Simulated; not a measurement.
# GaAgS2 (Cc): reference runs

Aim: a first look at GaAgS2 with PBE, on the cell as given and on a disturbed one.

Everything below comes from runs of the program. Logs are shortened: lines on timing, memory, paths and dates and some standing lists are left out, and cuts for length are marked.

## 1. The crystal as given

The structure is monoclinic, space group Cc (No. 9). The conventional cell has a = 8.133 Å, b = 8.134 Å, c = 6.595 Å, α = 90.00°, β = 127.99°, γ = 90.00°. Ag (site symmetry 1) is surrounded by 4 S at 2.55 to 2.56 Å. Ga (site symmetry 1) is surrounded by 4 S at 2.29 Å. Around S (site symmetry 1) lie 2 Ga at 2.29 Å and 2 Ag at 2.55 to 2.56 Å. S (site symmetry 1) is surrounded by 2 Ga at 2.29 Å and 2 Ag at 2.55 Å.

The cell comes from a database or a generator and needn't be the stable form of this composition.

## 2. Single point, PBE

input.yaml

```yaml
crystal:
  lattice:
    - [4.0664465683, -4.0671056232, 0.0]
    - [4.0664465683, 4.0671056232, 0.0]
    - [-4.0592258432, 0.0, 5.1972312823]
  atoms:
    - { symbol: Ag, position: [0.11816597, 0.87225144, 0.50603869] }
    - { symbol: Ag, position: [0.87225144, 0.11816597, 0.00603869] }
    - { symbol: Ga, position: [0.61873431, 0.36927671, 0.50626665] }
    - { symbol: Ga, position: [0.36927671, 0.61873431, 0.00626665] }
    - { symbol: S, position: [0.70397997, 0.99457452, 0.25485519] }
    - { symbol: S, position: [0.49608025, 0.28293683, 0.75783846] }
    - { symbol: S, position: [0.99457452, 0.70397997, 0.75485519] }
    - { symbol: S, position: [0.28293683, 0.49608025, 0.25783846] }
kpoints:
  mp_grid: { grid: [5, 5, 5] }
scf:
  occupations: { method: fermi_dirac, width: 0.05 }
hamiltonian:
  xc: pbe
  pseudopotentials: { kind: all_electron, lapw: { basis_error: 0.001 } }
output:
  forces: true
  stress: true
  eigenvalues: true
  populations: true
```

Potentials or basis: all-electron LAPW, scalar-relativistic.

The run is started by

```bash
$ dft run input.yaml --threads 4 --pin off --max-ram 12288MiB --backend cpu --events-out ev --progress --plain --runs-dir out
```

Output:

```text
Warning: RAYON_NUM_THREADS=4 ignored (pool sized by the plan → 4); use --threads N
Ag: projections on atomic orbitals take those of the free atom 1s2 2s2 2p6 3s2 3p6 3d10 4s2 4p6 4d10 5s1, of charge +0.00 (hamiltonian.pseudopotentials.projection_atoms)
Ga: projections on atomic orbitals take those of the free atom 1s2 2s2 2p6 3s2 3p6 3d10 4s2 4p1, of charge +0.00 (hamiltonian.pseudopotentials.projection_atoms)
S: projections on atomic orbitals take those of the free atom 1s2 2s2 2p6 3s2 3p4, of charge +0.00 (hamiltonian.pseudopotentials.projection_atoms)
LAPW: plane waves up to 8.802 Å⁻¹, error target 1.0e-3 eV per atom; small_component_spin mean_spin; S in spheres of 1.019 Å, 14 of its electrons in bands, Dirac shells []; Ga in spheres of 1.269 Å, 21 of its electrons in bands, Dirac shells []; Ag in spheres of 1.320 Å, 29 of its electrons in bands, Dirac shells [] (how accurate: hamiltonian.pseudopotentials.lapw.basis_error, Limitations)
Engine: dft, x86_64-unknown-linux-gnu
Pseudopotentials: kind: all_electron
Pseudopotential: Ag, LAPW, valence charge 29, lapw/all_electron/scalar/gaussian/Ag, Koelling and Harmon's equation, gaussian nucleus
Pseudopotential: Ga, LAPW, valence charge 21, lapw/all_electron/scalar/gaussian/Ga, Koelling and Harmon's equation, gaussian nucleus
Pseudopotential: S, LAPW, valence charge 14, lapw/all_electron/scalar/gaussian/S, Koelling and Harmon's equation, gaussian nucleus
Functional definition: PBE
  parameter kappa = 0.804
  parameter beta = 0.06672455060314922
  exchange = pbe_x(kappa = kappa, mu = beta*pi^2/3)
  correlation = pbe_c(beta = beta)
Crystal: 8 atoms, lattice volume = 171.911 Å³
Basis set: ecut = 295.18738875980813 eV, 1987 PW (Γ), exchange–correlation at level 2
Bands: 94, of which v1, the nominal top of the filled ones, is band 78 counted from 1 (77 counted from 0)
Symmetry: 2 space group operations
Space group: Cc (ITA 9), of the structure as read, at distance tolerance 5.6e-5 Å
k-points: 39 of 125 (time reversal used)
Non-local potential: Ag, projectors of the file, none
Non-local potential: Ga, projectors of the file, none
Non-local potential: S, projectors of the file, none
Initial density: superposition of atomic densities (chi_scale 0.1, normalization cell, long waves kept (reshape's long-wave potential 0.00 eV rms))
Initial wavefunctions: plane waves of lowest kinetic energy (no species holds an atomic orbital)
Functional: x = pbe(κ = 0.804, μ = 0.2195149727645171), c = pbe(β = 0.06672455060314922)
iter 1 solved again at ethr=2.40e-3 eV; its pass at ethr=1.00e-1 eV (dr2=3.74e0 eV) is discarded
SCF iter   1: F=—  HF=-438568.515977 eV  |F-HF|=—  |Δ(HF+E_count)|=         —  Δρ=3.64e-2  dr2=3.74e0  ethr=2.40e-3  ⟨swp⟩=2.0  Hψ=23762  notcnv=0
preconditioner: auto → Resta (q_TF=auto, 2.684 Å⁻¹)  ε∞=4.5  [insulator: Δε(μ)=0.952 eV  Ē_g=12.902 eV  σ=0.050 eV  W_gap=1.00  n_scr=60 (ndim 8)  ℏωp=24.0 eV  f_vac=0.144  D(μ)=0.00/eV (n_scr^D=0)  ε∞_Penn≈4.5]
SCF iter   2: F=—  HF=-438567.281913 eV  |F-HF|=—  |Δ(HF+E_count)|=    1.23e0  Δρ=1.62e-2  dr2=6.02e-1  ethr=2.40e-3  ⟨swp⟩=3.0  Hψ=10582  notcnv=0
SCF iter   3: F=—  HF=-438567.127937 eV  |F-HF|=—  |Δ(HF+E_count)|=   1.54e-1  Δρ=1.05e-2  dr2=2.64e-1  ethr=3.86e-4  ⟨swp⟩=2.0  Hψ=10725  notcnv=0
SCF iter   4: F=—  HF=-438567.074608 eV  |F-HF|=—  |Δ(HF+E_count)|=         —  Δρ=4.01e-3  dr2=3.27e-2  ethr=1.70e-4  ⟨swp⟩=2.0  Hψ=10725  notcnv=0
the basis was enlarged: its passes take 633.2 KiB over the memory plan, 4 of 4 planned eigensolver slots
iter 5 solved again at ethr=1.45e-6 eV; its pass at ethr=2.10e-5 eV (dr2=2.26e-3 eV) is discarded
SCF iter   5: F=—  HF=-438567.084589 eV  |F-HF|=—  |Δ(HF+E_count)|=   9.98e-3  Δρ=1.01e-3  dr2=2.26e-3  ethr=1.45e-6  ⟨swp⟩=2.0  Hψ=17871  notcnv=0
SCF iter   6: F=—  HF=-438567.084210 eV  |F-HF|=—  |Δ(HF+E_count)|=   3.79e-4  Δρ=6.32e-4  dr2=9.30e-4  ethr=1.45e-6  ⟨swp⟩=2.1  Hψ=10105  notcnv=0
SCF iter   7: F=—  HF=-438567.085196 eV  |F-HF|=—  |Δ(HF+E_count)|=   9.85e-4  Δρ=2.48e-4  dr2=1.48e-4  ethr=5.96e-7  ⟨swp⟩=3.0  Hψ=10756  notcnv=0
SCF iter   8: F=—  HF=-438567.085492 eV  |F-HF|=—  |Δ(HF+E_count)|=   2.97e-4  Δρ=5.35e-5  dr2=7.26e-6  ethr=9.48e-8  ⟨swp⟩=3.0  Hψ=11108  notcnv=0
SCF iter   9: F=—  HF=-438567.085507 eV  |F-HF|=—  |Δ(HF+E_count)|=   1.48e-5  Δρ=1.34e-5  dr2=4.14e-7  ethr=4.66e-9  ⟨swp⟩=3.0  Hψ=11111  notcnv=0
SCF iter  10: F=-438567.085508 eV  HF=-438567.085508 eV  |F-HF|=3.09e-9  |Δ(HF+E_count)|=   4.44e-7  Δρ=3.49e-6  dr2=2.74e-8  ethr=2.65e-10  ⟨swp⟩=3.0  Hψ=11009  notcnv=0
SCF 1 converged in 10 iterations: F = -438567.085508 eV  dr2 = 2.74e-8
SCF converged after 10 iterations
Free energy (F): -438567.085508 eV
Harris-Foulkes:  -438567.085508 eV  (|F-HF|=3.09e-9)
Internal energy: -438567.085507 eV  (E = F + TS)
E sigma→0 (E₀):  -438567.085507 eV
Entropy (-TS):   -0.000001 eV (-0.000 meV/atom)
Fermi energy:    8.953750 eV
--- Per-component energies (eV) ---
  E_band       = -14253.866233
  E_kinetic    = 454024.029480
  E_xc         = -15046.932983
  E_electrostatic = -877544.182004  (all electrons and nuclei)
  E_smearing   = -0.000001  (= −TS)
  E_closure    = 0.000000  (closes the sum)
  E_atoms      = -438535.387977  (free atoms, spherical and without spin; not in F)
  Σ components = -438567.085508   (vs F -438567.085508, Δ=0.00e0)
  Basis errors (estimates in eV, not in F): energy 4.6e-4 per atom: plane waves 4.3e-4 (2.5e-4 summed), levels above the bands 7.7e-76, relativity 2.2e-8, radial functions 3.8e-5, core shells 7.6e-8; eigenvalues (radial functions only) 6.7e-6; not estimated: angular momenta, meshes, grids; target (lapw.basis_error) 1.0e-3; muffin-tin radii S 1.019 Å, Ga 1.269 Å, Ag 1.320 Å
--- Forces (eV/Å), atoms counted from 1 ---
  atom   1  Ag    -0.00199835     0.00203319     0.00296939
  atom   2  Ag    -0.00199835    -0.00203319     0.00296939
  atom   3  Ga     0.00010079     0.00205116     0.00201868
  atom   4  Ga     0.00010079    -0.00205116     0.00201868
  atom   5  S      0.14104281    -0.14488227     0.00129168
  atom   6  S     -0.13914616    -0.13144729    -0.00627982
  atom   7  S      0.14104281     0.14488227     0.00129168
  atom   8  S     -0.13914616     0.13144729    -0.00627982
  max |Σ_I F_I| component: 1.83e-6 eV/Å
--- Stress (GPa, compression-positive) ---
        2.047454       0.000000       0.007927
        0.000000       2.057026       0.000000
        0.007927       0.000000       2.252322
  P = ⅓ Tr σ = 2.1189 GPa (21.189 kbar)
--- Band table (eV; the first three rows and the last of 39) ---
  k-point 0: bands = ["-345.2429", "-345.2429", "-345.2314", "-345.2314", "-345.2313", "-345.2313", "-345.2043", "-345.2043", "-345.1997", "-345.1997", "-196.8902", "-196.8902", "-196.8865", "-196.8865", "-141.7123", "-141.7123", "-141.7086", "-141.7086", "-141.6684", "-141.6684", "-141.6654", "-141.6654", "-141.6145", "-141.6145", "-141.6102", "-141.6102", "-135.1762", "-135.1762", "-85.9147", "-85.9147", "-85.9146", "-85.9146", "-85.9092", "-85.9092", "-82.0134", "-82.0133", "-45.5403", "-45.5387", "-45.5132", "-45.5127", "-45.5123", "-45.5119", "-6.5749", "-6.5731", "-6.5730", "-6.3798", "-6.3622", "-6.3622", "-6.2962", "-6.2883", "-6.2801", "-6.2675", "-5.4110", "-3.6810", "-3.6808", "-3.6103", "0.9241", "3.2250", "3.8131", "3.8886", "4.0873", "4.0898", "4.4212", "4.6303", "4.6322", "4.8436", "5.1965", "5.1969", "5.4631", "5.6062", "6.0178", "6.1667", "6.5922", "6.5924", "6.7575", "8.1097", "8.1102", "8.3856", "9.4724", "11.2014", "11.8560", "13.0501", "13.3826", "13.3842", "13.9896", "14.0210", "14.0470", "14.0971", "16.3903", "16.7247", "16.7248", "16.9962", "17.6900", "18.9760"]
  k-point 1: bands = ["-345.2429", "-345.2429", "-345.2314", "-345.2314", "-345.2313", "-345.2313", "-345.2043", "-345.2043", "-345.1997", "-345.1997", "-196.8902", "-196.8902", "-196.8865", "-196.8865", "-141.7123", "-141.7123", "-141.7086", "-141.7086", "-141.6684", "-141.6684", "-141.6654", "-141.6654", "-141.6145", "-141.6145", "-141.6102", "-141.6102", "-135.1762", "-135.1762", "-85.9147", "-85.9147", "-85.9146", "-85.9146", "-85.9092", "-85.9092", "-82.0134", "-82.0133", "-45.5401", "-45.5389", "-45.5132", "-45.5129", "-45.5122", "-45.5119", "-6.5742", "-6.5742", "-6.5632", "-6.4123", "-6.3591", "-6.3591", "-6.2982", "-6.2852", "-6.2831", "-6.2669", "-5.2608", "-3.8334", "-3.6917", "-3.6916", "1.1543", "2.8225", "4.0210", "4.0752", "4.1742", "4.1769", "4.3192", "4.6641", "4.6658", "5.0231", "5.1086", "5.1097", "5.3733", "5.6011", "5.9811", "6.0367", "6.8173", "6.8179", "6.9730", "7.7903", "7.8633", "7.8641", "10.4077", "11.4623", "11.9553", "12.3585", "12.6501", "12.6533", "13.4229", "14.3094", "14.4386", "14.4392", "17.0380", "17.0835", "17.2969", "17.3002", "17.7548", "18.0913"]
  k-point 2: bands = ["-345.2429", "-345.2429", "-345.2314", "-345.2314", "-345.2313", "-345.2313", "-345.2043", "-345.2043", "-345.1997", "-345.1997", "-196.8902", "-196.8902", "-196.8865", "-196.8865", "-141.7123", "-141.7123", "-141.7086", "-141.7086", "-141.6684", "-141.6684", "-141.6654", "-141.6654", "-141.6145", "-141.6145", "-141.6102", "-141.6102", "-135.1762", "-135.1762", "-85.9147", "-85.9147", "-85.9146", "-85.9146", "-85.9092", "-85.9092", "-82.0134", "-82.0133", "-45.5397", "-45.5393", "-45.5132", "-45.5131", "-45.5120", "-45.5119", "-6.5760", "-6.5760", "-6.5290", "-6.4748", "-6.3541", "-6.3541", "-6.2977", "-6.2928", "-6.2752", "-6.2692", "-4.8670", "-4.3373", "-3.7090", "-3.7090", "1.6729", "2.2494", "4.0759", "4.1396", "4.3578", "4.3596", "4.5672", "4.5711", "4.5945", "5.1711", "5.1716", "5.1798", "5.3637", "5.4872", "5.7572", "5.9750", "7.0413", "7.0428", "7.2466", "7.3948", "7.5591", "7.5601", "11.4096", "11.6836", "11.7836", "11.7838", "12.0346", "12.1958", "13.0474", "13.7408", "15.2954", "15.2965", "16.4909", "16.4920", "16.9387", "17.0113", "17.6084", "17.6575"]
  k-point 38: bands = ["-345.2429", "-345.2429", "-345.2314", "-345.2314", "-345.2313", "-345.2313", "-345.2043", "-345.2043", "-345.1997", "-345.1997", "-196.8902", "-196.8902", "-196.8865", "-196.8865", "-141.7123", "-141.7123", "-141.7086", "-141.7086", "-141.6684", "-141.6684", "-141.6654", "-141.6654", "-141.6145", "-141.6145", "-141.6102", "-141.6102", "-135.1762", "-135.1762", "-85.9147", "-85.9147", "-85.9146", "-85.9146", "-85.9092", "-85.9092", "-82.0134", "-82.0133", "-45.5396", "-45.5394", "-45.5128", "-45.5128", "-45.5123", "-45.5122", "-6.5827", "-6.5817", "-6.5045", "-6.4850", "-6.3719", "-6.3693", "-6.2869", "-6.2856", "-6.2772", "-6.2752", "-4.5714", "-4.4271", "-3.8147", "-3.7811", "1.8009", "2.0012", "3.6039", "3.7086", "4.3660", "4.4835", "4.6147", "4.6202", "4.7949", "4.8346", "4.9852", "5.0376", "5.6366", "5.6553", "6.0574", "6.1185", "6.8054", "7.0690", "7.4823", "7.5956", "7.8221", "7.9247", "10.7763", "11.0530", "12.3814", "12.4402", "13.3577", "13.5465", "14.3119", "14.3497", "14.6178", "14.8534", "15.3071", "15.5514", "16.0099", "16.1045", "16.5807", "16.8184"]
--- Löwdin populations: 8 sites ---
  site symbol       q [e]
     0     Ag     46.4110
     1     Ag     46.4110
     2     Ga     30.6805
     3     Ga     30.6805
     4      S     16.3494
     5      S     16.3485
     6      S     16.3494
     7      S     16.3485
  spilling = 0.001914 (of n_electrons = 220.000000)
```

Run time: 100 s. Hardware: 4 threads of Intel Xeon at 2.70GHz, shared host; peak memory 1.5 GiB.

What came out:

```
Free energy            : -438567.0855 eV
Pressure               : 2.1 GPa
Largest force          : 0.202 eV/Å
Band gap on the k mesh : 1.09 eV, direct
Loewdin charges        : Ag +0.59; Ga +0.32; S -0.35 e
```

Forces in eV/Å, atoms in the order of the input:
```
Ag  -0.002  0.002  0.003
Ag  -0.002 -0.002  0.003
Ga   0.000  0.002  0.002
Ga   0.000 -0.002  0.002
S    0.141 -0.145  0.001
S   -0.139 -0.131 -0.006
S    0.141  0.145  0.001
S   -0.139  0.131 -0.006
```

Levels at points of the mesh, in eV from the valence-band top:
```csv
k point,band 75,band 76,band 77,band 78,band 79,band 80,band 81,band 82
"(0.00, 0.00, 0.00)",-1.63,-0.28,-0.28,0.00,1.09,2.82,3.47,4.66
```

Caveat: the atomic charges don't sum to the cell's charge.

## 3. Single point, PBE (atoms moved at random, drawn with an rms of 0.05 Å)

input.yaml

```yaml
crystal:
  lattice:
    - [4.0664465683, -4.0671056232, 0.0]
    - [4.0664465683, 4.0671056232, 0.0]
    - [-4.0592258432, 0.0, 5.1972312823]
  atoms:
    - { symbol: Ag, position: [0.123776, 0.865475, 0.507868] }
    - { symbol: Ag, position: [0.871243, 0.117437, 0.010814] }
    - { symbol: Ga, position: [0.617945, 0.371536, 0.510251] }
    - { symbol: Ga, position: [0.357537, 0.622878, 0.004639] }
    - { symbol: S, position: [0.707397, 1.000064, 0.265465] }
    - { symbol: S, position: [0.501069, 0.288507, 0.761036] }
    - { symbol: S, position: [1.00252, 0.702849, 0.762316] }
    - { symbol: S, position: [0.284765, 0.498717, 0.262706] }
kpoints:
  mp_grid: { grid: [5, 5, 5] }
scf:
  occupations: { method: fermi_dirac, width: 0.05 }
hamiltonian:
  xc: pbe
  pseudopotentials: { kind: all_electron, lapw: { basis_error: 0.001 } }
output:
  forces: true
  stress: true
  eigenvalues: true
  populations: true
```

Potentials or basis: all-electron LAPW, scalar-relativistic.

The run is started by

```bash
$ dft run input.yaml --threads 4 --pin off --max-ram 12288MiB --backend cpu --events-out ev --progress --plain --runs-dir out
```

Run time: 3.2 min. Hardware: 4 threads of Intel Xeon at 2.70GHz, shared host; peak memory 2 GiB.

Results (log left out):

```
Free energy            : -438566.9897 eV
Pressure               : 2.5 GPa
Largest force          : 1.297 eV/Å
Band gap on the k mesh : 1.13 eV, direct
Loewdin charges        : Ag +0.59; Ga +0.32; S -0.36, -0.33, -0.35 e
```

Forces in eV/Å, atoms in the order of the input:
```
Ag   0.073  0.179  0.071
Ag   0.004  0.011  0.017
Ga   0.179 -0.058 -0.030
Ga   0.320 -1.078  0.647
S   -0.067 -0.329 -0.252
S   -0.480  0.071  0.296
S    0.099  1.147 -0.595
S   -0.128  0.057 -0.154
```

Stress tensor (GPa, compression positive):
```
 1.72 -0.04 -0.55
-0.04  3.17 -0.83
-0.55 -0.83  2.63
```

Levels at points of the mesh, in eV from the valence-band top:
| k point | band 76 | band 77 | band 78 | band 79 | band 80 | band 81 |
| --- | --- | --- | --- | --- | --- | --- |
| (0.00, 0.00, 0.00) | -0.29 | -0.25 | 0.00 | 1.13 | 2.84 | 3.53 |

Caveat: the atomic charges don't sum to the cell's charge.
